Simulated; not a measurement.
## P2O3: gradients before and after relaxing the atoms

Start: a structure deposited in the COD.

```cif
data_P2O3
_symmetry_space_group_name_H-M 'P2_1/m'
_symmetry_Int_Tables_number 11
_cell_length_a 6.4300
_cell_length_b 7.8870
_cell_length_c 6.8120
_cell_angle_alpha 90.000
_cell_angle_beta 106.010
_cell_angle_gamma 90.000
loop_
_atom_site_label
_atom_site_type_symbol
_atom_site_symmetry_multiplicity
_atom_site_Wyckoff_symbol
_atom_site_fract_x
_atom_site_fract_y
_atom_site_fract_z
P1 P 2 e 0.7413 0.2500 0.4892
P3 P 2 e 0.3524 0.2500 0.6415
P5 P 4 f 0.7435 0.4372 0.8645
O9 O 2 e 0.8116 0.2500 0.9708
O11 O 4 f 0.4788 0.4103 0.7803
O15 O 4 f 0.8077 0.4105 0.6499
O19 O 2 e 0.4775 0.2500 0.4597
```

One atom of each set is listed.

Level of theory: DFT, r2SCAN, plane waves and PAW, scalar-relativistic, 500 eV cutoff, Γ-centred 4×3×4 k-points, Fermi–Dirac smearing 0.01 eV.

The largest force at the start is 0.26 eV/Å. Relaxing the ions at fixed cell moves them by 0.038 Å at most (atom 9, O) and 0.027 Å rms.

```json
{"site": "P1", "moved (Å)": "0.013", "first shell before": "3 O at 1.65 Å", "first shell after": "3 O at 1.65–1.66 Å", "V_zz before (10²¹ V/m²)": "-17.11", "η before": "0.01"}
{"site": "P3", "moved (Å)": "0.022", "first shell before": "3 O at 1.65 Å", "first shell after": "3 O at 1.65 Å", "V_zz before (10²¹ V/m²)": "-16.88", "η before": "0.01"}
{"site": "P5", "moved (Å)": "0.030", "first shell before": "3 O at 1.64–1.65 Å", "first shell after": "3 O at 1.64–1.66 Å", "V_zz before (10²¹ V/m²)": "-16.90", "η before": "0.02"}
{"site": "O9", "moved (Å)": "0.038", "first shell before": "2 P at 1.65 Å, angle 127°", "first shell after": "2 P at 1.64 Å, angle 127°", "V_zz before (10²¹ V/m²)": "12.23", "η before": "0.42"}
{"site": "O11", "moved (Å)": "0.025", "first shell before": "2 P at 1.65 Å, angle 126°", "first shell after": "2 P at 1.65–1.66 Å, angle 126°", "V_zz before (10²¹ V/m²)": "11.98", "η before": "0.45"}
{"site": "O15", "moved (Å)": "0.034", "first shell before": "2 P at 1.64–1.65 Å, angle 127°", "first shell after": "2 P at 1.65 Å, angle 127°", "V_zz before (10²¹ V/m²)": "12.01", "η before": "0.42"}
{"site": "O19", "moved (Å)": "0.002", "first shell before": "2 P at 1.65 Å, angle 127°", "first shell after": "2 P at 1.65–1.66 Å, angle 127°", "V_zz before (10²¹ V/m²)": "12.16", "η before": "0.44"}
```

Problem. What are V_zz and η after the relaxation?

Solution. 

```json
{"site": "P1", "V_zz after": "-16.99", "η after": "0.02", "change of V_zz": "+0.12"}
{"site": "P3", "V_zz after": "-16.86", "η after": "0.00", "change of V_zz": "+0.02"}
{"site": "P5", "V_zz after": "-16.83", "η after": "0.01", "change of V_zz": "+0.07"}
{"site": "O9", "V_zz after": "12.21", "η after": "0.41", "change of V_zz": "-0.02"}
{"site": "O11", "V_zz after": "11.96", "η after": "0.46", "change of V_zz": "-0.02"}
{"site": "O15", "V_zz after": "12.01", "η after": "0.44", "change of V_zz": "0.00"}
{"site": "O19", "V_zz after": "12.04", "η after": "0.46", "change of V_zz": "-0.12"}
```

The largest change of V_zz is on P1, from -17.11 to -16.99. In per cent, |V_zz| changes by -1 to 0 on P, -1 to 0 on O (all sites that start above 0.5).

Time and hardware: of two timed runs behind this (inputs of 20 atoms), the shorter needed 57 s of wall time and the longer 3.5 min, on 4 threads of Arm Neoverse N1. Launch command: `dft run input.yaml --threads 4 --pin off --max-ram 8192MiB --backend cpu --events-out ev --progress --plain --runs-dir out`. The hosts were shared, so the times are rough. The program was a development build.
